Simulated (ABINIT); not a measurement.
# GaP (P6_3mc) in ABINIT: settings compared

The runs below take GaP through band structure, with PBEsol, r2SCAN.

Program: ABINIT 10.8.3 (patched build). These are calculated values, not measurements. Logs are shortened: lines on timing, memory, paths and dates and some standing lists are left out, and cuts for length are marked. The log counts tension as positive stress, the text compression.

**1. Starting point**

Symmetry: P6_3mc, No. 186, hexagonal system. Conventional cell: a = 3.842 Å, b = 3.842 Å, c = 6.333 Å, α = 90.00°, β = 90.00°, γ = 120.00°. Ga (site symmetry 3m) has 4 P at 2.36 to 2.37 Å as nearest neighbours. Around P (site symmetry 3m) lie 4 Ga at 2.36 to 2.37 Å.

Measurements of this composition are mostly on another form, of space group No. 216.

**2. Band structure, PBEsol**

run.abi reads:

```
# Datasets: ground state, then fixed potential
ndtset 2

# Pseudopotentials
pp_dirpath "./"
pseudos "Ga.GGA_PBE-JTH.xml, P.GGA_PBE-JTH.xml"

# Structure
acell 3*1.0
rprim
     7.2597965397     0.0000000000     0.0000000000
    -3.6298982698     6.2871682298     0.0000000000
     0.0000000000     0.0000000000    11.9675084254
ntypat 2
znucl 31 15
natom 4
typat 1 1 2 2
xred
     0.3333333333     0.6666666667     0.0000544900
     0.6666666667     0.3333333333     0.5000544900
     0.3333333333     0.6666666667     0.3739455100
     0.6666666667     0.3333333333     0.8739455100

# Plane-wave basis
ecut 544.227725 eV
pawecutdg 40.0
pawxcdev 0

# Exchange and correlation
ixc -116133

# Bands and occupations
occopt 3
tsmear 0.00183747

# SCF cycle
nstep 100

# Output
iomode 3
prtwf 0
prteig 0
prtebands 0
prtden1 1
prtvha1 1
prtvclmb1 1
prtpot1 1

# Dataset 1
kptopt1 1
ngkpt1 8 8 4
nshiftk1 1
shiftk1 0.0 0.0 0.0
nband1 22
tolvrs1 1.0e-9

# Dataset 2: bands along G-M-K-G-A-L-H-A
iscf2 -2
getden2 1
nband2 28
nbdbuf2 4
tolwfr2 1.0e-11
kptopt2 -7
ndivsm2 6
prteig2 1
prtvol2 -3
kptbounds2
     0.0000000000     0.0000000000     0.0000000000
     0.5000000000     0.0000000000     0.0000000000
     0.3333333333     0.3333333333     0.0000000000
     0.0000000000     0.0000000000     0.0000000000
     0.0000000000     0.0000000000     0.5000000000
     0.5000000000     0.0000000000     0.5000000000
     0.3333333333     0.3333333333     0.5000000000
     0.0000000000     0.0000000000     0.5000000000
```

Potentials or basis: JTH PAW PBE v2.0.

Run with:

```console
$ abinit run.abi > log 2>&1
```

run.abo:

```text
.Version 10.8.3 of ABINIT
 DATASET    1 : space group P6_3 m c (#186); Bravais hP (primitive hexag.)
================================================================================
 Values of the parameters that define the memory need for DATASET  1.
     intxc =       0    ionmov =       0      iscf =      17    lmnmax =      18
     lnmax =       6     mgfft =      50  mpssoang =       3    mqgrid =    3408
     natom =       4  nloc_mem =       2    nspden =       1   nspinor =       1
    nsppol =       1      nsym =      12    n1xccc =       1    ntypat =       2
    occopt =       3   xclevel =       2
       mpw =        2358          nfft =       45000          nkpt =          30
 PAW method is used; the additional fine FFT grid is defined by:
   mgfftf=        72    nfftf =    145800
================================================================================
================================================================================

 DATASET    2 : space group P6_3 m c (#186); Bravais hP (primitive hexag.)
================================================================================
 Values of the parameters that define the memory need for DATASET  2.
     intxc =       0    ionmov =       0      iscf =      -2    lmnmax =      18
     lnmax =       6     mgfft =      50  mpssoang =       3    mqgrid =    3408
     natom =       4  nloc_mem =       2    nspden =       1   nspinor =       1
    nsppol =       1      nsym =      12    n1xccc =       1    ntypat =       2
    occopt =       3   xclevel =       2
       mpw =        2370          nfft =       45000          nkpt =          69
 PAW method is used; the additional fine FFT grid is defined by:
   mgfftf=        72    nfftf =    145800
================================================================================
================================================================================

--------------------------------------------------------------------------------
------------- Echo of variables that govern the present computation ------------
--------------------------------------------------------------------------------
 -outvars: echo values of preprocessed input variables --------
            acell      1.0000000000E+00  1.0000000000E+00  1.0000000000E+00 Bohr
              amu      6.97230000E+01  3.09737620E+01
             ecut      2.00000000E+01 Hartree
           getden1          0
           getden2          1
             iscf1         17
             iscf2         -2
              ixc     -116133
           jdtset        1    2
           kptopt1          1
           kptopt2         -7
         kptrlatt        8    0    0      0    8    0      0    0    4
          kptrlen1     4.78700337E+01
          kptrlen2     3.00000000E+01
            natom           4
            nband1         22
            nband2         28
           nbdbuf1          0
           nbdbuf2          4
           ndtset           2
           ndivsm1          0
           ndivsm2          6
            ngfft          30      30      50
          ngfftdg          45      45      72
             nkpt1         30
             nkpt2         69
            nstep         100
             nsym          12
           ntypat           2
           occopt           3
        pawecutdg      4.00000000E+01 Hartree
         pawxcdev           0
        prtebands           0
           prteig1          0
           prteig2          1
           prtpot1          1
           prtpot2          0
         prtvclmb1          1
         prtvclmb2          0
           prtvha1          1
           prtvha2          0
           prtvol1          0
           prtvol2         -3
            prtwf           0
            rprim      7.2597965397E+00  0.0000000000E+00  0.0000000000E+00
                      -3.6298982698E+00  6.2871682298E+00  0.0000000000E+00
[... 283 lines left out ...]
 -3.4522E-01 -3.4522E-01 -3.4446E-01 -3.4446E-01 -2.7517E-01 -1.9883E-01
 -6.1197E-02  1.4312E-01  1.4312E-01  1.8250E-01  1.8935E-01  1.8935E-01
  2.3614E-01  2.5393E-01  3.2091E-01  3.2091E-01  3.3487E-01  3.8998E-01
  3.8998E-01  4.7725E-01  4.7725E-01  4.8929E-01
 Non-SCF case, kpt    2 (  0.04545  0.00000  0.00000), residuals and eigenvalues=
[... 665 lines left out ...]
 -3.4483E-01 -3.4483E-01 -3.4481E-01 -3.4481E-01 -2.4588E-01 -2.4588E-01
  3.9871E-02  3.9871E-02  1.5665E-01  1.5665E-01  1.6166E-01  1.6166E-01
  2.7101E-01  2.7101E-01  3.4650E-01  3.4650E-01  3.5201E-01  3.5201E-01
  4.1533E-01  4.1533E-01  5.2901E-01  5.2902E-01
 Non-SCF case, kpt   69 (  0.00000  0.00000  0.50000), residuals and eigenvalues=
  4.57E-12  9.08E-12  3.19E-12  4.54E-12  9.71E-12  5.92E-12  2.71E-12  3.41E-12
  7.76E-12  4.56E-12  9.95E-12  3.10E-12  2.61E-12  2.91E-12  2.24E-12  1.70E-12
  3.83E-12  3.39E-12  5.87E-12  2.70E-12  4.89E-12  6.10E-12  5.11E-12  5.14E-12
  8.60E-12  1.50E-11  6.45E-08  7.05E-07
 -3.5009E-01 -3.5009E-01 -3.4808E-01 -3.4808E-01 -3.4808E-01 -3.4808E-01
 -3.4481E-01 -3.4481E-01 -3.4481E-01 -3.4481E-01 -2.4668E-01 -2.4668E-01
  4.0013E-02  4.0013E-02  1.6317E-01  1.6317E-01  1.6317E-01  1.6317E-01
  2.6479E-01  2.6479E-01  3.4919E-01  3.4919E-01  3.4919E-01  3.4919E-01
  4.1522E-01  4.1522E-01  5.3010E-01  5.3010E-01

--- !ResultsGS
iteration_state: {dtset: 2, }
comment   : Summary of ground state results
lattice_vectors:
- [  7.2597965,   0.0000000,   0.0000000, ]
- [ -3.6298983,   6.2871682,   0.0000000, ]
- [  0.0000000,   0.0000000,  11.9675084, ]
lattice_lengths: [   7.25980,    7.25980,   11.96751, ]
lattice_angles: [ 90.000,  90.000, 120.000, ] # degrees, (23, 13, 12)
lattice_volume:   5.4623971E+02
convergence: {deltae:  0.000E+00, res2:  0.000E+00, residm:  9.963E-12, diffor:  0.000E+00, }
etotal    :  -1.71492524E+02
entropy   :   0.00000000E+00
fermie    :   2.13030025E-01
cartesian_stress_tensor: null
pressure_GPa: null
xred      :
- [  3.3333E-01,   6.6667E-01,   5.4490E-05, Ga]
- [  6.6667E-01,   3.3333E-01,   5.0005E-01, Ga]
- [  3.3333E-01,   6.6667E-01,   3.7395E-01,  P]
- [  6.6667E-01,   3.3333E-01,   8.7395E-01,  P]
cartesian_forces: null
force_length_stats: {min: null, max: null, mean: null, }
...

 Integrated electronic density in atomic spheres:
 ------------------------------------------------
 Atom  Sphere_radius  Integrated_density
    1        2.10359         11.08067004
    2        2.10359         11.08067004
    3        1.60765          1.56388551
    4        1.60765          1.56388551

================================================================================

 ----iterations are completed or convergence reached----

 Mean square residual over all n,k,spin=   53.152E-13; max=  99.635E-13
 reduced coordinates (array xred) for    4 atoms
       0.333333333333      0.666666666667      0.000054490000
       0.666666666667      0.333333333333      0.500054490000
       0.333333333333      0.666666666667      0.373945510000
       0.666666666667      0.333333333333      0.873945510000

 cartesian coordinates (angstrom) at end:
    1      0.00000000001764     2.21801743071095     0.00034508150422
    2      1.92085944100653     1.10900871535547     3.16681144436172
    3      0.00000000001764     2.21801743071095     2.36817175791318
    4      1.92085944100653     1.10900871535547     5.53463812077068
 length scales=  1.000000000000  1.000000000000  1.000000000000 bohr
              =  0.529177210544  0.529177210544  0.529177210544 angstroms
 Eigenvalues (hartree) for nkpt=  69  k points:
 kpt#   1, nband= 28, wtk=  1.00000, kpt=  0.0000  0.0000  0.0000 (reduced coord)
  -0.35156   -0.34849   -0.34831   -0.34831   -0.34778   -0.34778   -0.34522   -0.34522
  -0.34446   -0.34446   -0.27517   -0.19883   -0.06120    0.14312    0.14312    0.18250
   0.18935    0.18935    0.23614    0.25393    0.32091    0.32091    0.33487    0.38998
   0.38998    0.47725    0.47725    0.48929
 kpt#   2, nband= 28, wtk=  1.00000, kpt=  0.0455  0.0000  0.0000 (reduced coord)
  -0.35158   -0.34848   -0.34838   -0.34829   -0.34775   -0.34775   -0.34524   -0.34522
  -0.34448   -0.34446   -0.27428   -0.19810   -0.06067    0.13476    0.14134    0.17957
   0.18203    0.18827    0.24366    0.26058    0.31927    0.32298    0.33740    0.38920
   0.39315    0.46865    0.47534    0.49624
 kpt#   3, nband= 28, wtk=  1.00000, kpt=  0.0909  0.0000  0.0000 (reduced coord)
  -0.35164   -0.34864   -0.34837   -0.34821   -0.34767   -0.34766   -0.34527   -0.34522
  -0.34454   -0.34444   -0.27160   -0.19592   -0.05915    0.11556    0.13645    0.15956
   0.17849    0.18509    0.25872    0.27308    0.31725    0.32881    0.34394    0.38869
   0.40232    0.45143    0.47112    0.50338
 kpt#   4, nband= 28, wtk=  1.00000, kpt=  0.1364  0.0000  0.0000 (reduced coord)
  -0.35175   -0.34897   -0.34827   -0.34810   -0.34753   -0.34751   -0.34533   -0.34520
[... 314 lines left out ...]
  -0.35025   -0.35025   -0.34799   -0.34799   -0.34796   -0.34796   -0.34488   -0.34488
  -0.34480   -0.34480   -0.24350   -0.24350    0.03916    0.03916    0.14162    0.14162
   0.15711    0.15711    0.28460    0.28460    0.34044    0.34044    0.36083    0.36083
   0.41378    0.41378    0.52867    0.53512
 kpt#  68, nband= 28, wtk=  1.00000, kpt=  0.0256  0.0256  0.5000 (reduced coord)
  -0.35013   -0.35013   -0.34806   -0.34806   -0.34805   -0.34805   -0.34483   -0.34483
  -0.34481   -0.34481   -0.24588   -0.24588    0.03987    0.03987    0.15665    0.15665
   0.16166    0.16166    0.27101    0.27101    0.34650    0.34650    0.35201    0.35201
   0.41533    0.41533    0.52901    0.52902
 kpt#  69, nband= 28, wtk=  1.00000, kpt=  0.0000  0.0000  0.5000 (reduced coord)
  -0.35009   -0.35009   -0.34808   -0.34808   -0.34808   -0.34808   -0.34481   -0.34481
  -0.34481   -0.34481   -0.24668   -0.24668    0.04001    0.04001    0.16317    0.16317
   0.16317    0.16317    0.26479    0.26479    0.34919    0.34919    0.34919    0.34919
   0.41522    0.41522    0.53010    0.53010

== END DATASET(S) ==============================================================
================================================================================

 -outvars: echo values of variables after computation  --------
            acell      1.0000000000E+00  1.0000000000E+00  1.0000000000E+00 Bohr
           etotal1    -1.7149252377E+02
            fcart1     2.5962871630E-28 -1.2205874896E-27 -2.2404004238E-05
                       2.5962871630E-28  1.5203809080E-27 -2.2404004238E-05
                      -3.7089816614E-29 -2.1413815606E-29  2.2404004238E-05
                      -4.8216761599E-28 -2.7837960288E-28  2.2404004238E-05
            rprim      7.2597965397E+00  0.0000000000E+00  0.0000000000E+00
                      -3.6298982698E+00  6.2871682298E+00  0.0000000000E+00
                       0.0000000000E+00  0.0000000000E+00  1.1967508425E+01
           strten1     1.5010457323E-05  1.5010457113E-05  1.6508238418E-05
                       0.0000000000E+00  0.0000000000E+00 -4.6294142552E-14
           xangst      1.7638700721E-11  2.2180174307E+00  3.4508150422E-04
                       1.9208594410E+00  1.1090087154E+00  3.1668114444E+00
                       1.7638700721E-11  2.2180174307E+00  2.3681717579E+00
                       1.9208594410E+00  1.1090087154E+00  5.5346381208E+00
             xred      3.3333333333E-01  6.6666666667E-01  5.4490000000E-05
                       6.6666666667E-01  3.3333333333E-01  5.0005449000E-01
                       3.3333333333E-01  6.6666666667E-01  3.7394551000E-01
                       6.6666666667E-01  3.3333333333E-01  8.7394551000E-01
 Calculation completed.
```

Wall time 2.2 min (1 thread of Arm Neoverse V1, shared host); peak memory 0.18 GiB.

What came out:

| Item | Value |
| --- | --- |
| Free energy | -4666.5493 eV |
| Pressure | -0.5 GPa |
| Band gap on the k mesh | 1.27 eV, direct |
| Band gap along the path | 1.27 eV, direct |
| Valence electrons inside the program's atomic spheres | Ga 11.08; P 1.56 |

Levels at the corners of the path, in eV from the valence-band top:
| point | band 16 | band 17 | band 18 | band 19 | band 20 | band 21 |
| --- | --- | --- | --- | --- | --- | --- |
| Γ | -0.19 | 0.00 | 0.00 | 1.27 | 1.76 | 3.58 |
| M | -2.78 | -2.52 | -1.22 | 1.41 | 2.79 | 3.70 |
| K | -3.17 | -3.17 | -2.92 | 2.07 | 4.95 | 4.95 |
| Γ | -0.19 | 0.00 | 0.00 | 1.27 | 1.76 | 3.58 |
| A | -0.71 | -0.71 | -0.71 | 2.05 | 2.05 | 4.35 |
| L | -2.21 | -2.13 | -2.13 | 1.58 | 1.58 | 2.93 |
| H | -4.03 | -1.76 | -1.76 | 2.38 | 2.38 | 4.69 |
| A | -0.71 | -0.71 | -0.71 | 2.05 | 2.05 | 4.35 |

Caveat: the PAW data sets were made with another functional, which shifts forces and pressure a little. Expect the measured gap to be larger: semilocal functionals such as PBEsol lack the derivative discontinuity.

**3. Band structure, r2SCAN**

Edit run.abi of step 2 so:

```diff
@@ -24,8 +24,9 @@
 # Plane-wave basis
-ecut 544.227725 eV
-pawecutdg 40.0
-pawxcdev 0
+ecut 653.073270 eV
+pawecutdg 46.0
 
 # Exchange and correlation
-ixc -116133
+ixc -497498
+usekden 1
+pawxcdev 0
 
@@ -44,2 +45,3 @@
 prtden1 1
+prtkden1 1
 prtvha1 1
@@ -54,3 +56,3 @@
 nband1 22
-tolvrs1 1.0e-9
+tolvrs1 1.0e-7
 
@@ -59,2 +61,3 @@
 getden2 1
+getkden2 1
 nband2 28
```

Potentials or basis: JTH PAW PBE v2.0.

Run with:

```console
$ abinit run.abi > log 2>&1
```

It took 9 min on 1 thread of Arm Neoverse V1, shared host; peak memory 0.25 GiB.

It converged, with:

```
Free energy                                           : -4180.3418 eV
Pressure                                              : -0.2 GPa
Band gap on the k mesh                                : 1.75 eV, direct
Band gap along the path                               : 1.75 eV, direct
Valence electrons inside the program's atomic spheres : Ga 11.08, 11.07; P 1.57
```

Levels at the corners of the path, in eV from the valence-band top:
```csv
point,band 16,band 17,band 18,band 19,band 20,band 21
Γ,-0.19,0.00,0.00,1.75,2.38,3.95
M,-2.87,-2.54,-1.26,1.80,3.28,4.10
K,-3.23,-3.23,-2.98,2.45,5.45,5.45
Γ,-0.19,0.00,0.00,1.75,2.38,3.95
A,-0.73,-0.73,-0.73,2.55,2.55,4.76
L,-2.26,-2.20,-2.20,2.00,2.00,3.37
H,-4.10,-1.83,-1.83,2.84,2.84,5.16
A,-0.73,-0.73,-0.73,2.55,2.55,4.76
```

Caveat: totals of a meta-GGA on PAW files have another zero than those of a GGA; the PAW data sets were made with another functional, which shifts forces and pressure a little.
